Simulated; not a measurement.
Clean, relaxed (100) surface of WO₂, space group P4_2/mnm (No. 136) (top face towards +c; atoms held fixed, by place in the list: 1, 2, 3, 4, 5, 6):

```
CELL_PARAMETERS angstrom
2.70000 0.00000 0.00000
0.00000 4.99667 0.00000
0.00000 0.00000 26.68907
ATOMIC_POSITIONS crystal
O 0.50000 0.21955 0.31848
W 0.00000 0.00000 0.35959
O 0.50000 0.78045 0.40069
O 0.00000 0.28045 0.41209
W 0.50000 0.50000 0.45320
O 0.00000 0.71955 0.49430
O 0.50000 0.22115 0.50754
W 0.00000 0.99440 0.54620
O 0.50000 0.76895 0.58929
O 0.00000 0.24733 0.60668
W 0.50000 0.49561 0.63744
O 0.00000 0.54576 0.68915
```

Method: DFT PBE, scalar-relativistic, plane waves, PAW. Settings: cutoff 420 eV, Γ-centred mesh 11×6×1 on the computed 12-atom cell, Gaussian smearing of 0.10 eV; no spin polarisation. A dipole correction removes the field between periodic images along c.

The adsorption energy is E(slab + adsorbate) − E(slab) − E(free adsorbate, spin-polarised where open-shell). With the adsorbate the cell is lengthened along c to keep the vacuum.

**Question.** CH is put at the hollow (O-O) at (0.50, 0.05), 0.6 Å under the top layer site, one adsorbate per 13.5 Å². What structure does it relax to?

**Answer.** E_ads = -4.52 eV. Contacts: C–W 1.82 Å. Bonds within the adsorbate: C–H 1.09 Å.

```yaml
crystal:
  lattice:
    - [2.70000, 0.00000, 0.00000]
    - [0.00000, 4.99667, 0.00000]
    - [0.00000, 0.00000, 29.78907]
  atoms:
    - { symbol: O, position: [0.50000, 0.21955, 0.28534] }
    - { symbol: W, position: [0.00000, 0.00000, 0.32217] }
    - { symbol: O, position: [0.50000, 0.78045, 0.35899] }
    - { symbol: O, position: [0.00000, 0.28045, 0.36921] }
    - { symbol: W, position: [0.50000, 0.50000, 0.40603] }
    - { symbol: O, position: [0.00000, 0.71955, 0.44286] }
    - { symbol: O, position: [0.50000, 0.21544, 0.45333] }
    - { symbol: W, position: [0.00000, 0.99736, 0.49131] }
    - { symbol: O, position: [0.50000, 0.77687, 0.52162] }
    - { symbol: O, position: [0.00000, 0.26877, 0.53798] }
    - { symbol: W, position: [0.50000, 0.43078, 0.58372] }
    - { symbol: O, position: [0.00000, 0.68315, 0.60031] }
    - { symbol: C, position: [0.50000, 0.17194, 0.62691] }
    - { symbol: H, position: [0.50000, 0.02362, 0.65360] }
```

Each end is the local minimum or symmetric point that its start leads to. Where slab atoms move by over 1 Å the face has restacked or been rebuilt, which that row's energy includes.

Spin polarisation was left out, and a magnetic state may lie lower.

Cost: 3 runs of about 52 core-minutes in all, on Intel Xeon Platinum 8488C (Sapphire Rapids) (shared hosts).